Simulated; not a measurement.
input.yaml

```yaml
crystal:
  lattice:
    - [1.6093642985, -2.3908959037, -0.03187144]
    - [1.6093642985, 2.3908959037, -0.03187144]
    - [-0.0850144301, 0.0, 4.2425601181]
  atoms:
    - { symbol: Ti, position: [0.5, 0.5, 0.5] }
    - { symbol: Mo, position: [0.0, 0.0, 0.0] }
basis:
  ecutwfc: 420
kpoints:
  mp_grid: { grid: [16, 16, 10] }
hamiltonian:
  xc: pbe
scf:
  occupations: { method: gaussian, width: 0.1 }
output:
  forces: true
  stress: true
  eigenvalues: true
  populations: true
```

It can be run as
```bash
dft run input.yaml --threads 1 --pin off --backend cpu --events-out ev --progress --plain --runs-dir out  # memory cap (--max-ram) not shown
```

Theory: DFT PBE, scalar-relativistic, plane waves, PAW.

Part of what the program printed, abridged:

```
Pseudopotentials: kind: paw
Pseudopotential: Ti, paw, valence charge 12, recommended cutoff 420 eV (normal)
Pseudopotential: Mo, paw, valence charge 14, recommended cutoff 420 eV (normal)
Functional definition: PBE
Crystal: 2 atoms, lattice volume = 32.636 Å³
Basis set: ecut = 420 eV, 629 PW (Γ), exchange–correlation on 40×40×60 points (8 copies of the dense FFT grid, shifted against one another)
Bands: 17, of which v1, the nominal top of the filled ones, is band 13 counted from 1 (12 counted from 0)
Symmetry: 4 space group operations
Space group: C2/m (ITA 12), of the structure as read, at distance tolerance 3.2e-5 Å
k-points: 690 of 2560
Initial density: superposition of atomic densities (neutral atoms: chi_scale 0, normalization atom), corrected by the library's trained network
Initial wavefunctions: pseudopotential atomic-orbital guess
Functional: x = pbe(κ = 0.804, μ = 0.21951497), c = pbe(β = 0.06672455)
SCF iter   1: F=—  HF=-7455.831520 eV  |F-HF|=—  |Δ(HF+E_count)|=         —  Δρ=5.28e-3  dr2=1.39e-2  ethr=1.77e-3  ⟨swp⟩=4.8  Hψ=49142  notcnv=0
SCF iter   2: F=—  HF=-7455.831315 eV  |F-HF|=—  |Δ(HF+E_count)|=   2.05e-4  Δρ=3.89e-3  dr2=9.92e-3  ethr=5.33e-5  ⟨swp⟩=1.2  Hψ=17389  notcnv=0
SCF iter   3: F=—  HF=-7455.830438 eV  |F-HF|=—  |Δ(HF+E_count)|=   8.77e-4  Δρ=6.81e-4  dr2=2.65e-4  ethr=3.82e-5  ⟨swp⟩=1.9  Hψ=13101  notcnv=0
SCF iter   4: F=—  HF=-7455.830403 eV  |F-HF|=—  |Δ(HF+E_count)|=   3.55e-5  Δρ=1.76e-4  dr2=1.58e-5  ethr=1.02e-6  ⟨swp⟩=2.0  Hψ=15108  notcnv=0
SCF iter   5: F=—  HF=-7455.830377 eV  |F-HF|=—  |Δ(HF+E_count)|=   2.64e-5  Δρ=5.33e-5  dr2=1.27e-6  ethr=6.07e-8  ⟨swp⟩=2.1  Hψ=15155  notcnv=0
SCF iter   6: F=-7455.830377 eV  HF=-7455.830377 eV  |F-HF|=1.16e-8  |Δ(HF+E_count)|=   2.41e-8  Δρ=8.58e-6  dr2=2.11e-8  ethr=3.85e-10  ⟨swp⟩=3.3  Hψ=44729  notcnv=0
the search or the solves at the SCF's close seem to have found levels that the self-consistency loop had missed (the run counts 2). By its estimate they hold under 1e-12 electrons; where the run keeps them, the occupations were computed again with them
SCF 1 converged in 6 iterations: F = -7455.830377 eV  dr2 = 2.11e-8
SCF converged after 6 iterations
Free energy (F): -7455.830377 eV
Harris-Foulkes:  -7455.830377 eV  (|F-HF|=1.16e-8)
Internal energy: -7455.818712 eV  (E = F + TS)
E sigma→0 (E₀):  -7455.824544 eV
Entropy (-TS):   -0.011664 eV (-5.832 meV/atom)
Fermi energy:    16.788744 eV
--- Per-component energies (eV) ---
  E_band       = -217.921495
  E_kinetic    = 714.132872
  E_local      = -1616.593650  (includes V_loc(G=0)·N_el)
  E_nonlocal   = 151.504092
  E_hartree    = 599.731060
  E_xc         = -281.016901
  E_vxc        = -351.043581  (∫ρ·V_xc dr)
  E_paw        = -4249.191681  (= ΣΔE_a)
  E_vpaw       = -315.382943  (= ΣTr[D̂ρ^β])
  E_aug_tail   = 0.000166  (compensation charges beyond the density's cutoff)
  E_ewald      = -2774.384668
  E_smearing   = -0.011664  (= −TS)
--- Forces (eV/Å), atoms counted from 1 ---
  atom   1  Ti     0.00000000     0.00000000     0.00000000
  atom   2  Mo     0.00000000     0.00000000     0.00000000
--- Stress (GPa, compression-positive) ---
       -4.004845       0.000000       1.100560
        0.000000      -5.444332       0.000000
        1.100560       0.000000      -1.173562
  P = ⅓ Tr σ = -3.5409 GPa (-35.409 kbar)
--- Band table (eV; the first three rows and the last of 690) ---
  k-point 0: bands = ["-43.5573", "-39.5861", "-17.8415", "-17.3882", "-17.2411", "-15.6713", "-15.6121", "-15.6082", "10.5461", "13.0932", "15.1201", "16.1635", "16.7900", "17.8697", "19.0513", "19.1202", "19.5830"]
  k-point 1: bands = ["-43.5569", "-39.5868", "-17.8256", "-17.3852", "-17.2411", "-15.6778", "-15.6259", "-15.6121", "10.6567", "13.1319", "15.1556", "16.2614", "16.8347", "17.8138", "18.8439", "19.0278", "19.5210"]
  k-point 2: bands = ["-43.5559", "-39.5886", "-17.7828", "-17.3771", "-17.2409", "-15.7063", "-15.6623", "-15.6121", "10.9765", "13.2255", "15.2559", "16.5440", "16.9648", "17.6598", "18.1951", "18.9680", "19.2448"]
  k-point 689: bands = ["-43.4335", "-39.5017", "-17.9934", "-17.6281", "-17.5303", "-16.1148", "-15.8824", "-15.7601", "13.6863", "14.0931", "15.3182", "15.6673", "16.8464", "17.8867", "18.0269", "18.7077", "20.6380"]
--- Löwdin populations: 2 sites ---
  site symbol q [e]
     0     Ti     11.6203
     1     Mo     14.2177
  spilling = 0.006230 (of n_electrons = 26.000000)
```

The calculation finished and met its thresholds.

The PBE single point behind this (2 atoms in its input) took 19 s of wall time on one thread (processor not recorded). The program was a development build.
